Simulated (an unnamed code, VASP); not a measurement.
**Two plane-wave programs on MgSe**

```
Mg Se
1.0
     4.22147    0.00000    0.00000
    -2.11073    3.65590    0.00000
     0.00000    0.00000    6.81672
Mg Se
2 2
Direct
  0.66667 0.33333 0.49831
  0.33333 0.66667 0.99831
  0.66667 0.33333 0.87669
  0.33333 0.66667 0.37669
```

Alike in both runs: functional r2SCAN; k mesh 6 × 6 × 4; occupations gaussian, width 0.02 eV; no spin polarisation.

The unnamed code relaxed the structure, and its values are those at the end. VASP's run is a single point on that final structure, the one shown.

```csv
,VASP,unnamed code
version,VASP 6.6.1,unnamed code
potentials or method,"VASP PAW PBE potentials, release 64 (Mg, Se)","scalar-relativistic, plane waves, PAW"
plane-wave cutoff (eV),520,500
valence electrons in the cell,16,52
```

The unnamed code gave:

```
gap on the k mesh at the Fermi level (eV) : 3.36
least direct gap on the mesh (eV)         : 3.36
pressure (GPa)                            : 0.0
rms of the force components (eV/Å)        : 0.004
```

Q: Estimate VASP's values.

A: gap on the k mesh at the Fermi level (eV): 3.34; least direct gap on the mesh (eV): 3.34; pressure (GPa): -0.2; rms of the force components (eV/Å): 0.003.

The two sets of potentials don't hold the same shells in valence. The unnamed code warned: «structure_snapped_to_symmetry».

Caveats: the PAW data sets were made with another functional, which shifts forces and pressure a little (VASP). r2SCAN opens gaps a little over a GGA but as a rule still falls short of measured ones.

How long it took:

|  | unnamed code | VASP |
| --- | --- | --- |
| wall time | 26 s | not given |
| run on | 1 thread | 1 core |
| processor | Arm Neoverse V2 | AMD EPYC 7R43 (Zen 3) |
| launch command | `dft run input.yaml --threads 1 --pin off --max-ram 2560MiB --backend cpu --events-out ev --progress --plain --runs-dir out` | `mpirun -np 1 vasp_std > vasp.out` |

Each run was timed once on a shared host, so it is rough. The unnamed code's time covers its whole relaxation, of 2 steps. The unnamed code was a development build. These times show the scale of the cost.
